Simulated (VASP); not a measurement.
# TiO (P-62m) in VASP: notebook, part 2 of 3

VASP 6.6.1. The steps go on from the part before.

## 4. Single point, PBE

INCAR

```
ADDGRID = F
ALGO = Normal
EDIFF = 0.01
ENCUT = 450
GGA = PE
ISIF = 2
ISMEAR = 0
LASPH = T
LCHARG = F
LREAL = F
LWAVE = F
NELM = 100
PREC = Accurate
SIGMA = 0.05
```

KPOINTS

```
k-points
0
Gamma
  3 3 4
```

POSCAR

```
TiO
1.0
    4.9890877720      0.0000000000      0.0000000000
   -2.4945438860      4.3206767523      0.0000000000
    0.0000000000      0.0000000000      2.8733134400
Ti O
3 3
Direct
    0.0160160000      0.0072290000     -0.0050380000
    0.3235960000      0.6568090000      0.4991360000
    0.6571210000      0.3260330000      0.4740560000
   -0.0081450000      0.3758410000      0.0271620000
    0.3870990000     -0.0125600000      0.0093680000
    0.6028860000      0.6045570000      0.0196310000
```

Potentials or basis: VASP PAW PBE potentials, release 64 (Ti_sv, O).

Run with:

```sh
$ cat potpaw_PBE.64/Ti_sv/POTCAR potpaw_PBE.64/O/POTCAR > POTCAR
$ mpirun -np 1 vasp_std > vasp.out
```

OUTCAR:

```text
EDIFF = 0.01
   ENCUT = 450
   GGA = PE
   ISIF = 2
   ISMEAR = 0
   LASPH = T
   LREAL = F
   NELM = 100
   PREC = Accurate

 Found     19 irreducible k-points:

 Following reciprocal coordinates:
            Coordinates               Weight
  0.000000  0.000000  0.000000      1.000000
  0.333333  0.000000  0.000000      2.000000
  0.000000  0.333333  0.000000      2.000000
 -0.333333  0.333333  0.000000      2.000000
  0.333333  0.333333  0.000000      2.000000
  0.000000  0.000000  0.250000      2.000000
   k-points           NKPTS =     19   k-points in BZ     NKDIM =     19   number of bands    NBANDS=     32
   number of dos      NEDOS =    301   number of ions     NIONS =      6
   total plane-waves  NPLWV =  25920
   dimension x,y,z NGX =    36 NGY =   36 NGZ =   20
   dimension x,y,z NGXF=    72 NGYF=   72 NGZF=   40
   ions per type =               3   3
   NGX,Y,Z   is equivalent  to a cutoff of  12.00, 12.00, 11.57 a.u.
   NGXF,Y,Z  is equivalent  to a cutoff of  23.99, 23.99, 23.14 a.u.
 SYSTEM =  unknown system
   PREC   = accura    normal or accurate (medium, high low for compatibility)
   ISTART =      0    job   : 0-new  1-cont  2-samecut
   ICHARG =      2    charge: 1-file 2-atom 10-const
   ISPIN  =      1    spin polarized calculation?
   LNONCOLLINEAR =      F non collinear calculations
   LSORBIT =      F    spin-orbit coupling
   LASPH  =      T    aspherical Exc in radial PAW
   ENCUT  =  450.0 eV  33.07 Ry    5.75 a.u.   8.63  8.63  4.97*2*pi/ulx,y,z
   NELM   =    100;   NELMIN=  2; NELMDL= -5     # of ELM steps
   EDIFF  = 0.1E-01   stopping-criterion for ELM
   LREAL  =      F    real-space projection
   EDIFFG = 0.1E+00   stopping-criterion for IOM
   NSW    =      0    number of steps for IOM
   IBRION =     -1    ionic relax: 0-MD 1-quasi-New 2-CG
   NFREE  =      0    steps in history (QN), initial steepest desc. (CG)
   ISIF   =      2    stress and relaxation
   ISYM   =      2    0-nonsym 1-usesym 2-fastsym
   POTIM  = 0.5000    time-step for ionic-motion
   TEBEG  =    0.0;   TEEND  =   0.0 temperature during run
   PSTRESS=    0.0 pullay stress
   NELECT =      54.0000    total number of electrons
   NUPDOWN=      -1.0000    fix difference up-down
   EMIN   =  10.00;   EMAX   =-10.00  energy-range for DOS
   EFERMI =   0.00;   METHOD = LEGACY
   ISMEAR =     0;   SIGMA  =   0.05  broadening in eV -4-tet -1-fermi 0-gaus
   EFERMI_NEDOS =   21; number of points for ismear=-14 and -15
   IALGO  =     38    algorithm
   IMIX   =      4    mixing-type and parameters
     AMIX     =   0.40;   BMIX     =  1.00
     AMIX_MAG =   1.60;   BMIX_MAG =  1.00
  volume/ion in A,a.u.               =      10.32        69.66
  Fermi-wavevector in a.u.,A,eV,Ry     =   1.563942  2.955423 33.278709  2.445916
  Thomas-Fermi vector in A             =   2.666639
   LORBIT       =      0    0 simple, 1 ext, 2 COOP (PROOUT), +10 PAW based schemes
   GGA     = PE    functional components
   LHFCALC =     F    Hartree Fock is set to
   AEXX    =    0.0000 exact exchange contribution
   IVDW    =     0    specifies the selected vdW correction
   LEPSILON=     F    determine dielectric tensor
   LRPA    =     F    only Hartree local field effects (RPA)
 non-spin polarized calculation
 Gauss-broadening in eV      SIGMA  =   0.05
  energy-cutoff  :      450.00
  volume of cell :       61.94
 maximum number of plane-waves:      1366
 NGX is ok and might be reduce to    36
   NGX = 17   NGY = 17   NGZ =  9

 number of electron      54.0000003 magnetization

 Free energy of the ion-electron system (eV)
  ---------------------------------------------------
  ext. energy  EPLUGINS =         0.00000000
  ---------------------------------------------------
  free energy    TOTEN  =       -53.49260614 eV

  energy without entropy =      -53.49236611  energy(sigma->0) =      -53.49248613

 E-fermi :  10.7804     XC(G=0): -12.4575

 val. band max:       10.7002439164   @ k =  -0.3333   0.3333   0.5000
 cond. band min:      10.8607242321   @ k =  -0.3333   0.3333   0.0000
 fundamental gap:      0.1604803157
 Fermi energy:        10.7804326551

 k-point     1 :       0.0000    0.0000    0.0000
  band No.  band energies     occupation
      1     -47.5820      2.00000
      2     -47.4987      2.00000
      3     -47.0483      2.00000
      4     -24.0792      2.00000
      5     -24.0306      2.00000
      6     -23.7756      2.00000
[... 24 lines left out ...]
     31      11.4589      0.00000
     32      11.5168      0.00000

 k-point     2 :       0.3333    0.0000    0.0000
  band No.  band energies     occupation
      1     -47.5659      2.00000
      2     -47.5140      2.00000
      3     -47.0496      2.00000
      4     -24.1168      2.00000
      5     -24.0083      2.00000
      6     -23.7591      2.00000
[... 24 lines left out ...]
     31      11.7289      0.00000
     32      11.8634      0.00000

 k-point     3 :       0.0000    0.3333    0.0000
  band No.  band energies     occupation
      1     -47.5663      2.00000
      2     -47.5136      2.00000
      3     -47.0497      2.00000
      4     -24.1060      2.00000
      5     -24.0181      2.00000
      6     -23.7678      2.00000
[... 24 lines left out ...]
     31      11.7249      0.00000
     32      11.8292      0.00000

 k-point     4 :      -0.3333    0.3333    0.0000
  band No.  band energies     occupation
      1     -47.5656      2.00000
      2     -47.5142      2.00000
      3     -47.0497      2.00000
      4     -24.1173      2.00000
      5     -24.0001      2.00000
      6     -23.7462      2.00000
[... 24 lines left out ...]
     31      11.7995      0.00000
     32      11.8587      0.00000

 k-point     5 :       0.3333    0.3333    0.0000
  band No.  band energies     occupation
      1     -47.5522      2.00000
      2     -47.5270      2.00000
      3     -47.0502      2.00000
      4     -24.0825      2.00000
      5     -23.9476      2.00000
      6     -23.9117      2.00000
[... 24 lines left out ...]
     31      11.7983      0.00000
     32      12.2388      0.00000

 k-point     6 :       0.0000    0.0000    0.2500
  band No.  band energies     occupation
      1     -47.5529      2.00000
      2     -47.4727      2.00000
      3     -47.0268      2.00000
      4     -24.0486      2.00000
      5     -23.9996      2.00000
      6     -23.9654      2.00000
[... 24 lines left out ...]
     31      11.7161      0.00000
     32      11.7960      0.00000

 [... further k-points ...]

------------------------ aborting loop because EDIFF is reached ----------------------------------------

  FORCE on cell =-STRESS in cart. coord.  units (eV):
  Direction    XX          YY          ZZ          XY          YZ          ZX
  --------------------------------------------------------------------------------------
  -------------------------------------------------------------------------------------
  Total        1.8312461      0.3887373      0.3684547     -0.9870324      0.0610511     -0.0791226
  in kB       47.3697809     10.0556673      9.5310075    -25.5320718      1.5792397     -2.0467056
  external PRESSURE =      22.3188186 kB  Pullay stress =       0.0000000 kB

 VOLUME and BASIS-vectors are now :
 -----------------------------------------------------------------------------
  energy-cutoff  :      450.00
  volume of cell :       61.94
      direct lattice vectors                 reciprocal lattice vectors
     4.989087772  0.000000000  0.000000000     0.200437444  0.115722612  0.000000000
    -2.494543886  4.320676752  0.000000000     0.000000000  0.231445224  0.000000000
     0.000000000  0.000000000  2.873313440     0.000000000  0.000000000  0.348030252

 POSITION                                       TOTAL-FORCE (eV/Angst)
 -----------------------------------------------------------------------------------
      0.06187      0.03123      2.85884        -1.128702     -1.505129      0.483962
     -0.02399      2.83786      1.43417         0.344868      0.062073      0.779042
      2.46513      1.40868      1.36211         0.258238      0.041802      2.104707
      4.01090      1.62389      0.07804        -0.349861      0.957744     -1.362544
     -0.53194      4.26641      0.02692         0.603186      0.245610     -0.840390
      1.49976      2.61210      0.05641         0.272271      0.197900     -1.164777
 -----------------------------------------------------------------------------------
    total drift:                                0.000957      0.003975      0.002293

  FREE ENERGIE OF THE ION-ELECTRON SYSTEM (eV)
  ---------------------------------------------------
  free  energy   TOTEN  =       -53.4926061435 eV

  energy  without entropy=      -53.4923661102  energy(sigma->0) =      -53.49248613
```

OSZICAR:

```text
N       E                     dE             d eps       ncg     rms          rms(c)
DAV:   1     0.744346722717E+03    0.74435E+03   -0.25286E+04  1216   0.193E+03
DAV:   2     0.544445122837E+02   -0.68990E+03   -0.67814E+03  1280   0.592E+02
DAV:   3    -0.572559345461E+02   -0.11170E+03   -0.11075E+03  1904   0.214E+02
DAV:   4    -0.640714790475E+02   -0.68155E+01   -0.67941E+01  1776   0.516E+01
DAV:   5    -0.644024399711E+02   -0.33096E+00   -0.33091E+00  1752   0.100E+01    0.277E+01
DAV:   6    -0.537298453889E+02    0.10673E+02   -0.87438E+01  1840   0.786E+01    0.106E+01
DAV:   7    -0.541594931430E+02   -0.42965E+00   -0.22695E+01  1920   0.283E+01    0.922E+00
DAV:   8    -0.534927483936E+02    0.66674E+00   -0.83356E+00  1816   0.145E+01    0.531E+00
DAV:   9    -0.535166489582E+02   -0.23901E-01   -0.70873E-01  1800   0.720E+00    0.153E+00
DAV:  10    -0.535056569370E+02    0.10992E-01   -0.64450E-01  1840   0.611E+00    0.115E+00
DAV:  11    -0.534904503785E+02    0.15207E-01   -0.17327E-01  1456   0.313E+00    0.486E-01
DAV:  12    -0.534926061435E+02   -0.21558E-02   -0.10430E-02   976   0.962E-01
   1 F= -.53492606E+02 E0= -.53492486E+02  d E =-.240033E-03
```

stdout:

```text
POSCAR found type information on POSCAR TiO
 POSCAR found :  2 types and       6 ions
 scaLAPACK will be used
 LDA part: xc-table for (Slater+PW92), standard interpolation
 POSCAR, INCAR and KPOINTS ok, starting setup
 FFT: planning ... GRIDC
 FFT: planning ... GRID_SOFT
 FFT: planning ... GRID
 WAVECAR not read
 entering main loop
```

Run time: 17 s. Hardware: 1 thread of Intel Xeon Platinum 8488C (Sapphire Rapids), shared host; peak memory 0.17 GiB.

The run converged, but some of its settings lie outside the range that counts as converged, so its numbers aren't taken as properties of the crystal.

Results:

```yaml
Free_energy: -53.4926 eV
Largest_force: 2.121 eV/Å
Band_gap_on_the_k_mesh: none (metal or under the smearing width)
```

Caveat: the k mesh is coarse (spacing up to 0.55 Å⁻¹), so the values aren't converged; the cutoff is under 1.25 times the usual one of these potentials, so pressure, stress and relaxed cells hold a basis-set (Pulay) error; semilocal functionals often make such compounds metallic where correlation or magnetic order opens a gap, which also shifts bond lengths.

## 5. Single point, PBE

Edit INCAR of step 4 so:

```diff
@@ -2,3 +2,3 @@
 ALGO = Normal
-EDIFF = 0.01
+EDIFF = 0.001
 ENCUT = 450
```

KPOINTS is that of step 4.

POSCAR

```
TiO
1.0
    4.9890877720      0.0000000000      0.0000000000
   -2.4945438860      4.3206767523      0.0000000000
    0.0000000000      0.0000000000      2.8733134400
Ti O
3 3
Direct
    0.0000000000      0.0000000000      0.0000000000
    0.3333333333      0.6666666667      0.5000000000
    0.6666666667      0.3333333333      0.5000000000
    0.0000000000      0.3944407600      0.0000000000
    0.3944407600      0.0000000000      0.0000000000
    0.6055592400      0.6055592400      0.0000000000
```

Run with:

```sh
$ cat potpaw_PBE.64/Ti_sv/POTCAR potpaw_PBE.64/O/POTCAR > POTCAR
$ mpirun -np 1 vasp_std > vasp.out
```

It took 8.9 s on 1 thread of Intel Xeon Platinum 8488C (Sapphire Rapids), shared host; peak memory 0.16 GiB.

These settings aren't checked as converged: the numbers below hold their error.

What came out:

```
Free energy            : -53.7960 eV
Largest force          : 0.014 eV/Å
Band gap on the k mesh : none (metal or under the smearing width)
```

Caveat: the k mesh is coarse (spacing up to 0.55 Å⁻¹), so the values aren't converged; the cutoff is under 1.25 times the usual one of these potentials, so pressure, stress and relaxed cells hold a basis-set (Pulay) error; semilocal functionals often make such compounds metallic where correlation or magnetic order opens a gap, which also shifts bond lengths.

[end of part 2 of 3]
